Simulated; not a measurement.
The system is InBi.

```
Bi In
1.0
     4.95890    0.00000    0.00000
     0.00000    4.95890    0.00000
     0.00000    0.00000    4.83960
Bi In
2 2
Direct
  0.50000 0.00000 0.60820
  0.00000 0.50000 0.39180
  0.50000 0.50000 0.00000
  0.00000 0.00000 0.00000
```

```yaml
Program: an electronic-structure code
Task: relaxation of cell and atoms
Functional: BLYP
Potentials_or_basis: built-in PAW
Cutoff: "420 eV (not typed: the program's choice for these potentials)"
k_mesh: 6 × 6 × 6
Occupations: fermi-dirac, width 0.05 eV
Spin: no spin polarisation
```

At the start: volume 29.75 Å³/atom.

Task: Where does the relaxation end?

Result: It ends after 10 steps and the volume is 35.92 Å³/atom (+20.7 %); space group P4/nmm (No. 129, to 0.05 Å).

The path:
```
step  energy change (eV)  largest force (eV/Å)  volume (Å³)
   1              0.0000                0.0515       119.01
   2             -0.2751                0.1833       134.68
   3             -0.3026                0.1103       137.58
   4             -0.3290                0.0427       141.45
   5             -0.3309                0.0097       141.89
   6             -0.3395                0.0085       141.89
   7             -0.3413                0.0032       142.99
   8             -0.3416                0.0004       143.55
   9             -0.3416                0.0000       143.68
  10             -0.3419                0.0000       143.68
```

Final structure:
```yaml
crystal:
  lattice:
    - [5.07090, 0.00000, 0.00000]
    - [0.00000, 5.07090, 0.00000]
    - [0.00000, 0.00000, 5.58780]
  atoms:
    - { symbol: Bi, position: [0.50000, 0.00000, 0.65563] }
    - { symbol: Bi, position: [0.00000, 0.50000, 0.34437] }
    - { symbol: In, position: [0.50000, 0.50000, 0.00000] }
    - { symbol: In, position: [0.00000, 0.00000, 0.00000] }
```

Caveat: the volume moved by over 15 %; the plane-wave basis is chosen anew once the cell has moved, so the energies of steps on either side of that aren't comparable; the volume moved by +21 % from the deposited cell, more than functionals usually miss; the PAW data sets come from PBE, with cores solved anew for the run's functional, which leaves a small shift of forces and pressure.

The BLYP cell relaxation behind this (4 atoms in its input) took 15 s on 2 threads of AMD EPYC 9R45 (Zen 5), with a peak memory of 0.56 GiB. The command was `dft run input.yaml --threads 2 --pin off --max-ram 5632MiB --backend cpu --events-out ev --progress --plain --runs-dir out`. The host was shared, so the time is rough. The program was a development build.
